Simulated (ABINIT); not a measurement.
# TiRh (Pm-3m) in ABINIT: single point with PBEsol

Aim: the single point of TiRh with PBEsol.

Everything below comes from runs of ABINIT 10.8.3 (patched build). Logs are shortened: lines on timing, memory, paths and dates and some standing lists are left out, and cuts for length are marked. The log counts tension as positive stress, the text compression.

### 1 The crystal as given

Symmetry: Pm-3m, No. 221, cubic system. Conventional cell: a = 3.115 Å, b = 3.115 Å, c = 3.115 Å, α = 90.00°, β = 90.00°, γ = 90.00°. Rh (site symmetry m-3m) is surrounded by 8 Ti at 2.70 Å. Ti (site symmetry m-3m) is surrounded by 8 Rh at 2.70 Å.

The cell comes from a database or a generator and needn't be the stable form of this composition.

### 2 Single point, PBEsol

Input file run.abi:

```
# Pseudopotentials
pp_dirpath "./"
pseudos "Rh.upf, Ti.upf"

# Structure
acell 3*1.0 Angstrom
rprim
     3.1152020000     0.0000000000     0.0000000000
     0.0000000000     3.1152020000     0.0000000000
     0.0000000000     0.0000000000     3.1152020000
ntypat 2
znucl 45 22
natom 2
typat 1 2
xred
     0.0000000000     0.0000000000     0.0000000000
     0.5000000000     0.5000000000     0.5000000000

# Plane-wave basis
ecut 40.0

# k points
kptopt 1
ngkpt 7 7 7
nshiftk 1
shiftk 0.0 0.0 0.0

# Exchange and correlation
ixc -116133

# Bands and occupations
nband 19
occopt 3
tsmear 0.00183747

# SCF cycle
nstep 100
tolvrs 1.0e-10

# Output
iomode 3
prtwf 0
prtden 0
prteig 0
prtebands 0
```

Potentials or basis: PseudoDojo NC SR PBEsol v0.4.1 standard.

Launch:

```console
mpirun --bind-to none -np 4 abinit run.abi > log 2>&1
```

run.abo:

```text
.Version 10.8.3 of ABINIT
 Symmetries : space group Pm -3 m (#221); Bravais cP (primitive cubic)
================================================================================
 Values of the parameters that define the memory need of the present run
     intxc =       0    ionmov =       0      iscf =       7    lmnmax =       6
     lnmax =       6     mgfft =      36  mpssoang =       3    mqgrid =    3001
     natom =       2  nloc_mem =       1    nspden =       1   nspinor =       1
    nsppol =       1      nsym =      48    n1xccc =    2501    ntypat =       2
    occopt =       3   xclevel =       2
       mpw =        2485          nfft =       46656          nkpt =          20
================================================================================
================================================================================

--------------------------------------------------------------------------------
------------- Echo of variables that govern the present computation ------------
--------------------------------------------------------------------------------
 -outvars: echo values of preprocessed input variables --------
            acell      1.8897261259E+00  1.8897261259E+00  1.8897261259E+00 Bohr
              amu      1.02905500E+02  4.78800000E+01
             ecut      4.00000000E+01 Hartree
              ixc     -116133
         kptrlatt        7    0    0      0    7    0      0    0    7
          kptrlen      4.12081502E+01
            natom           2
            nband          19
            ngfft          36      36      36
             nkpt          20
            nstep         100
             nsym          48
           ntypat           2
           occopt           3
           prtden           0
        prtebands           0
           prteig           0
            prtwf           0
            rprim      3.1152020000E+00  0.0000000000E+00  0.0000000000E+00
                       0.0000000000E+00  3.1152020000E+00  0.0000000000E+00
                       0.0000000000E+00  0.0000000000E+00  3.1152020000E+00
          spgroup         221
           tolvrs      1.00000000E-10
           tsmear      1.83747000E-03 Hartree
            typat      1  2
           xangst      0.0000000000E+00  0.0000000000E+00  0.0000000000E+00
                       1.5576010000E+00  1.5576010000E+00  1.5576010000E+00
            xcart      0.0000000000E+00  0.0000000000E+00  0.0000000000E+00
                       2.9434393034E+00  2.9434393034E+00  2.9434393034E+00
             xred      0.0000000000E+00  0.0000000000E+00  0.0000000000E+00
                       5.0000000000E-01  5.0000000000E-01  5.0000000000E-01
            znucl       45.00000   22.00000

================================================================================

[... 99 lines left out ...]
 ------------------------------------------------
 Atom  Sphere_radius  Integrated_density
    1        2.00000         14.10396325
    2        2.00000          9.46923676
================================================================================

 ----iterations are completed or convergence reached----

 Mean square residual over all n,k,spin=   32.653E-08; max=  48.887E-06
 reduced coordinates (array xred) for    2 atoms
       0.000000000000      0.000000000000      0.000000000000
       0.500000000000      0.500000000000      0.500000000000
 rms dE/dt=  0.0000E+00; max dE/dt=  0.0000E+00; dE/dt below (all hartree)
    1       0.000000000000      0.000000000000      0.000000000000
    2       0.000000000000      0.000000000000      0.000000000000

 cartesian coordinates (angstrom) at end:
    1      0.00000000000000     0.00000000000000     0.00000000000000
    2      1.55760100000000     1.55760100000000     1.55760100000000

 cartesian forces (hartree/bohr) at end:
    1     -0.00000000000000    -0.00000000000000    -0.00000000000000
    2     -0.00000000000000    -0.00000000000000    -0.00000000000000
 frms,max,avg= 0.0000000E+00 0.0000000E+00   0.000E+00  0.000E+00  0.000E+00 h/b

 cartesian forces (eV/Angstrom) at end:
    1     -0.00000000000000    -0.00000000000000    -0.00000000000000
    2     -0.00000000000000    -0.00000000000000    -0.00000000000000
 frms,max,avg= 0.0000000E+00 0.0000000E+00   0.000E+00  0.000E+00  0.000E+00 e/A
 length scales=  1.889726125908  1.889726125908  1.889726125908 bohr
              =  1.000000000000  1.000000000000  1.000000000000 angstroms
 Fermi (or HOMO) energy (hartree) =   0.49759   Average Vxc (hartree)=  -0.48447
 Eigenvalues (hartree) for nkpt=  20  k points:
 kpt#   1, nband= 19, wtk=  0.00292, kpt=  0.0000  0.0000  0.0000 (reduced coord)
  -2.40163   -1.60958   -1.22133   -1.22133   -1.22133   -0.73690   -0.73690   -0.73690
   0.21950    0.30651    0.30651    0.41014    0.41014    0.41014    0.52536    0.52536
   0.58724    0.58724    0.58724
      occupation numbers for kpt#   1
   2.00000    2.00000    2.00000    2.00000    2.00000    2.00000    2.00000    2.00000
   2.00000    2.00000    2.00000    2.00000    2.00000    2.00000    0.00000    0.00000
   0.00000    0.00000    0.00000
 prteigrs : prtvol=0 or 1, do not print more k-points.

--- !EnergyTerms
iteration_state     : {dtset: 1, }
comment             : Components of total free energy in Hartree
kinetic             :  6.20397262576418E+01
hartree             :  3.26290213113101E+01
xc                  : -2.74440120616894E+01
Ewald energy        : -1.32136212437633E+02
psp_core            :  5.15732681281409E+00
local_psp           : -1.24310887211592E+02
non_local_psp       :  7.49760144327697E+00
internal            : -1.76567435885871E+02
'-kT*entropy'       : -1.30471406780940E-03
total_energy        : -1.76568740599939E+02
total_energy_eV     : -4.80468019943137E+03
band_energy         : -1.48680824518150E+01
...

 Cartesian components of stress tensor (hartree/bohr^3)
  sigma(1 1)=  2.98497453E-04  sigma(3 2)=  0.00000000E+00
  sigma(2 2)=  2.98497453E-04  sigma(3 1)=  0.00000000E+00
  sigma(3 3)=  2.98497453E-04  sigma(2 1)=  0.00000000E+00

-Cartesian components of stress tensor (GPa)         [Pressure= -8.7821E+00 GPa]
- sigma(1 1)=  8.78209827E+00  sigma(3 2)=  0.00000000E+00
- sigma(2 2)=  8.78209827E+00  sigma(3 1)=  0.00000000E+00
- sigma(3 3)=  8.78209827E+00  sigma(2 1)=  0.00000000E+00

== END DATASET(S) ==============================================================
================================================================================

 -outvars: echo values of variables after computation  --------
            acell      1.8897261259E+00  1.8897261259E+00  1.8897261259E+00 Bohr
           etotal     -1.7656874060E+02
            fcart     -0.0000000000E+00 -0.0000000000E+00 -0.0000000000E+00
                      -0.0000000000E+00 -0.0000000000E+00 -0.0000000000E+00
            rprim      3.1152020000E+00  0.0000000000E+00  0.0000000000E+00
                       0.0000000000E+00  3.1152020000E+00  0.0000000000E+00
                       0.0000000000E+00  0.0000000000E+00  3.1152020000E+00
           strten      2.9849745297E-04  2.9849745297E-04  2.9849745297E-04
                       0.0000000000E+00  0.0000000000E+00  0.0000000000E+00
           xangst      0.0000000000E+00  0.0000000000E+00  0.0000000000E+00
                       1.5576010000E+00  1.5576010000E+00  1.5576010000E+00
             xred      0.0000000000E+00  0.0000000000E+00  0.0000000000E+00
                       5.0000000000E-01  5.0000000000E-01  5.0000000000E-01
 Calculation completed.
```

Run time: 12 s. Hardware: 4 MPI ranks of Arm Neoverse V2, shared host; peak memory 0.28 GiB.

What came out:

```
Free energy                                           : -4804.6802 eV
Pressure                                              : -8.8 GPa
Band gap on the k mesh                                : none (metal or under the smearing width)
Valence electrons inside the program's atomic spheres : Rh 14.10; Ti 9.47
```
